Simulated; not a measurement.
# Gradients around a point defect in Si3N4 with vanadium replacing Si

Defect: vanadium replacing Si, cell charge +1, 42 atoms; a supercell of Si3N4 (space group P6_3) built from a structure deposited in the COD, with the ions relaxed around the defect (PBE).

```
V Si N
1.0
     7.59500    0.00000    0.00000
    -3.79750    6.57746    0.00000
     0.00000    0.00000    8.70690
V Si N
1 17 24
Cartesian
  5.1517 1.0860 0.9454
  5.1608 1.1608 3.8865
  5.1611 1.1610 6.7106
  1.5939 4.9963 2.4149
  1.5980 5.0452 5.2982
  1.5941 4.9971 8.1822
  4.0230 3.9640 0.9451
  4.0318 3.9114 3.8521
  4.0319 3.9114 6.7449
  -1.3703 5.4441 2.4031
  -1.3638 5.4384 5.2983
  -1.3698 5.4442 8.1941
  2.1711 1.5250 0.9450
  2.2020 1.5278 3.8545
  2.2021 1.5280 6.7429
  -0.2174 2.6776 2.4269
  -0.2173 2.6754 5.2986
  -0.2171 2.6777 8.1701
  -1.0143 2.1732 0.9450
  -1.0317 2.1676 3.8534
  -1.0315 2.1675 6.7438
  5.1883 0.1580 2.4729
  5.2017 0.1898 5.2986
  5.1892 0.1584 8.1246
  2.4312 4.6380 0.9452
  2.4392 4.5880 3.8532
  2.4393 4.5881 6.7437
  4.8291 4.4207 2.3955
  4.8361 4.4103 5.2985
  4.8295 4.4204 8.2017
  -1.3654 6.3932 0.9452
  -1.3924 6.3877 3.8478
  -1.3924 6.3877 6.7492
  1.3586 1.9733 2.3984
  1.3643 1.9747 5.2986
  1.3585 1.9730 8.1987
  -0.0082 4.3813 -0.5033
  -0.0085 4.3813 2.3926
  0.0051 4.3850 5.2983
  3.7664 2.2390 0.9449
  3.7949 2.1995 3.8392
  3.7950 2.1995 6.7579
```

Atom numbers follow the list; atoms alike are taken as one site, whose name carries the number of the first.

The defect sits at fractional position (0.7609, 0.1651, 0.1086).

The numbers come from a DFT calculation (PBE, plane waves and PAW, scalar-relativistic, 420 eV cutoff, Γ-centred 3×3×2 k-points, Fermi–Dirac smearing 0.01 eV, cell charge +1).

C_Q = eQV_zz/h, which is 24.18 MHz for Q = 1 b and V_zz = 10²¹ V/m²; η = (V_xx − V_yy)/V_zz.

Moments used: Q(51V) = -52.00 mb; Q(14N) = 20.44 mb. A dash for C_Q marks nuclei without such a moment.

The last gradient column comes from a run on the pure host: its own cell of 14 atoms at the same lattice, PBE, 4×4×10 k-points, ions relaxed with PBE. Small differences can come from the two k-meshes. Its pressure is 6 GPa.

Question: List the sites by distance from the defect with their parameters.

Answer: The run is not spin-polarised.

```json
{"site": "V", "atoms alike": "1", "distance (Å)": "0.00", "V_zz (10²¹ V/m²)": "4.49", "η": "0.42", "C_Q (MHz)": "-5.64", "V_zz (η) in the pure host": "Si 0.99 (0.42)"}
{"site": "N24", "atoms alike": "1", "distance (Å)": "1.79", "V_zz (10²¹ V/m²)": "-1.94", "η": "0.91", "C_Q (MHz)": "-0.960", "V_zz (η) in the pure host": "-4.90 (0.07)"}
{"site": "N22", "atoms alike": "1", "distance (Å)": "1.79", "V_zz (10²¹ V/m²)": "-1.94", "η": "0.91", "C_Q (MHz)": "-0.961", "V_zz (η) in the pure host": "-4.90 (0.07)"}
{"site": "N19", "atoms alike": "1", "distance (Å)": "1.80", "V_zz (10²¹ V/m²)": "1.41", "η": "0.53", "C_Q (MHz)": "0.695", "V_zz (η) in the pure host": "-4.90 (0.07)"}
{"site": "N40", "atoms alike": "1", "distance (Å)": "1.80", "V_zz (10²¹ V/m²)": "-2.11", "η": "0.52", "C_Q (MHz)": "-1.04", "V_zz (η) in the pure host": "-4.83 (0.00)"}
{"site": "Si2", "atoms alike": "1", "distance (Å)": "2.94", "V_zz (10²¹ V/m²)": "-1.58", "η": "0.81", "C_Q (MHz)": "–", "V_zz (η) in the pure host": "0.99 (0.42)"}
{"site": "Si3", "atoms alike": "1", "distance (Å)": "2.94", "V_zz (10²¹ V/m²)": "-1.57", "η": "0.82", "C_Q (MHz)": "–", "V_zz (η) in the pure host": "0.99 (0.42)"}
{"site": "N31", "atoms alike": "1", "distance (Å)": "3.00", "V_zz (10²¹ V/m²)": "-4.38", "η": "0.07", "C_Q (MHz)": "-2.16", "V_zz (η) in the pure host": "-4.90 (0.07)"}
{"site": "Si13", "atoms alike": "1", "distance (Å)": "3.01", "V_zz (10²¹ V/m²)": "-0.92", "η": "0.87", "C_Q (MHz)": "–", "V_zz (η) in the pure host": "0.99 (0.42)"}
{"site": "Si6", "atoms alike": "1", "distance (Å)": "3.05", "V_zz (10²¹ V/m²)": "2.54", "η": "0.30", "C_Q (MHz)": "–", "V_zz (η) in the pure host": "0.99 (0.42)"}
{"site": "Si4", "atoms alike": "1", "distance (Å)": "3.05", "V_zz (10²¹ V/m²)": "2.56", "η": "0.30", "C_Q (MHz)": "–", "V_zz (η) in the pure host": "0.99 (0.42)"}
{"site": "Si7", "atoms alike": "1", "distance (Å)": "3.09", "V_zz (10²¹ V/m²)": "-1.02", "η": "0.52", "C_Q (MHz)": "–", "V_zz (η) in the pure host": "0.99 (0.42)"}
{"site": "Si11", "atoms alike": "1", "distance (Å)": "5.59", "V_zz (10²¹ V/m²)": "0.94", "η": "0.47", "C_Q (MHz)": "–", "V_zz (η) in the pure host": "0.99 (0.42)"}
{"site": "N35", "atoms alike": "1", "distance (Å)": "5.84", "V_zz (10²¹ V/m²)": "-4.91", "η": "0.07", "C_Q (MHz)": "-2.42", "V_zz (η) in the pure host": "-4.90 (0.07)"}
```

The nearest sites are listed, then the nearest (where missing) and the farthest of each element: 14 of 42 sites, with |V_zz| up to 4.88 on the others.

Against the pure host, among the host's own atoms, the gradient tensor moves most on N19 at 1.80 Å, by 3.85 along its most changed direction (V_zz from -4.90 to 1.41, now along another axis); on N35, the farthest listed (5.84 Å), it moves by 0.01. On N19, Si2, Si3, Si13 and Si7 the largest value lies along another axis than in the host, so the two V_zz can't be compared directly.

The impurity has 4 N at 1.79–1.80 Å.

The defect repeats with the cell of 42 atoms, so it feels its images. Si11 and N35 lie about as near to a second image as to the first, so V_zz and η there (zeros too) aren't those beside a lone defect. A uniform background compensates the cell's charge. The cell keeps the host's lattice, and with the defect in it the PBE pressure is 10 GPa (in a charged cell this depends on the convention for the mean potential). Where η is near 1 the sign of V_zz means little.

Of two timed runs behind this (inputs of 14 to 42 atoms), the shorter took 72 s of wall time and the longer 8.3 min, on 1 to 4 threads of Arm Neoverse N1 or Intel Xeon Platinum 8488C (Sapphire Rapids). Launch command of the longer: `dft run input.yaml --threads 1 --pin off --max-ram 3072MiB --backend cpu --events-out ev --progress --plain --runs-dir out`. The machines were shared with other jobs. The program was a development build.
